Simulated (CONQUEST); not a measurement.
AlN:

```
CELL_PARAMETERS angstrom
3.11300 0.00000 0.00000
0.00000 4.98100 0.00000
0.00000 0.00000 5.39187
ATOMIC_POSITIONS crystal
Al 0.00000 0.50000 0.33333
Al 0.50000 0.50000 0.83333
Al 0.00000 0.00000 0.66667
Al 0.50000 0.00000 0.16667
N 0.00000 0.88000 0.33333
N 0.50000 0.88000 0.83333
N 0.00000 0.38000 0.66667
N 0.50000 0.38000 0.16667
```

```yaml
Program: CONQUEST 1.3
Task: single point
Functional: PBE
Potentials_or_basis: PseudoDojo NC PBE, DZ, grid cutoff 150 Ha
k_mesh: 7 × 5 × 4
Occupations: fermi-dirac, width 0.05 eV
Spin: no spin polarisation
```

On this cell: pressure 11.8 GPa; largest force 0.180 eV/Å; band gap on the k mesh 4.17 eV.

The same run follows on a disturbed copy (atoms moved at random, drawn with an rms of 0.05 Å):

```
Al N
1.0
     3.11300    0.00000    0.00000
     0.00000    4.98100    0.00000
     0.00000    0.00000    5.39187
Al N
4 4
Direct
  0.00505 0.50173 0.33244
  0.50505 0.50173 0.83244
  0.00743 0.99387 0.66295
  0.50743 0.99387 0.16295
  0.49604 0.86875 0.82033
  0.99604 0.86875 0.32033
  0.49966 0.37511 0.16345
  0.99966 0.37511 0.66345
```

Task: What changes?

Result: The energy moves by +21.8 meV/atom; pressure 12.5 GPa; largest force 1.661 eV/Å; band gap on the k mesh 4.20 eV.

Forces in eV/Å, atoms in the order of the input:
```
Al  -0.261 -1.553 -0.259
Al  -0.261 -1.553 -0.259
Al  -0.692  0.162 -0.728
Al  -0.692  0.162 -0.728
N    0.671  1.261  0.847
N    0.671  1.261  0.847
N    0.266  0.145  0.148
N    0.266  0.145  0.148
```

Stress tensor (GPa, compression positive):
```
12.00 -1.77  1.06
-1.77 17.74 -1.95
 1.06 -1.95  7.91
```

Caveats: the atomic basis is small; the basis of atomic orbitals isn't converged, which shifts pressures, moduli and gaps; an odd mesh through Γ misses points on the zone boundary, where band edges often lie (some runs); the box holds several primitive cells, so bands are folded and the points are those of the box's own zone (some runs).

Run times: of two timed runs behind this (PBE single point), the shorter took 56 s of wall time and the longer 63 s, on one thread of Intel Xeon Platinum 8488C (Sapphire Rapids). Launch command: `Conquest`. The hosts were shared with other jobs, which can slow a run.
